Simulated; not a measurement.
Cd$_{2}$TeSe: distorted cells

All numbers below come from DFT PBEsol, scalar-relativistic, plane waves, PAW.

Plane waves to 420 eV, a k mesh through Γ of 8×8×6 on the computed 4-atom cell and Gaussian smearing (0.05 eV); no spin polarisation.

Reference cell:

```
CELL_PARAMETERS angstrom
4.49985 0.00000 0.00000
0.00000 4.49985 0.00000
0.00000 0.00000 6.32643
ATOMIC_POSITIONS crystal
Cd 0.50000 0.00000 0.76769
Cd 0.00000 0.50000 0.23231
Te 0.00000 0.00000 0.50000
Se 0.50000 0.50000 0.00000
```

Each variant moves atoms of this cell by the vectors given, if any (Å), and then applies a symmetric strain (tensor components, Cartesian axes). The reference cell isn't relaxed at this level. Energies are per atom at zero smearing, counted from the lowest variant. Pressure is positive in compression.

1. strain (xx yy zz yz xz xy, %) 1.07 1.07 -1.93 0.00 0.00 0.00; moves: Cd1 (0.000, 0.000, 0.212); Cd2 (0.000, 0.000, -0.212)
2. strain (xx yy zz yz xz xy, %) 1.68 1.68 10.68 0.00 0.00 0.00; moves: Cd1 (0.000, 0.000, -0.085); Cd2 (0.000, 0.000, 0.085)
3. strain (xx yy zz yz xz xy, %) -3.06 -3.06 2.94 0.00 0.00 0.00; moves: Cd1 (0.000, 0.000, 0.212); Cd2 (0.000, 0.000, -0.212)
4. strain (xx yy zz yz xz xy, %) -1.37 -1.37 4.63 0.00 0.00 0.00; moves: Cd1 (0.000, 0.000, -0.354); Cd2 (0.000, 0.000, 0.354)

Task: Order the variants by energy, lowest first.

Result: 1 (0.0 meV/atom), 3 (23.7 meV/atom), 2 (50.2 meV/atom), 4 (165.3 meV/atom).

Task: Order them by pressure, highest first.

Result: 3 (0.71 GPa), 4 (0.43 GPa), 1 (-1.09 GPa), 2 (-5.09 GPa).

Timing: 4 timed runs behind this (PBEsol single point; inputs of 4 atoms) took 33 to 51 s of wall time each, on one thread (processor not recorded). Launch command: `dft run input.yaml --threads 1 --pin off --max-ram 1331MiB --backend cpu --events-out ev --progress --plain --runs-dir out`. The program was a development build.
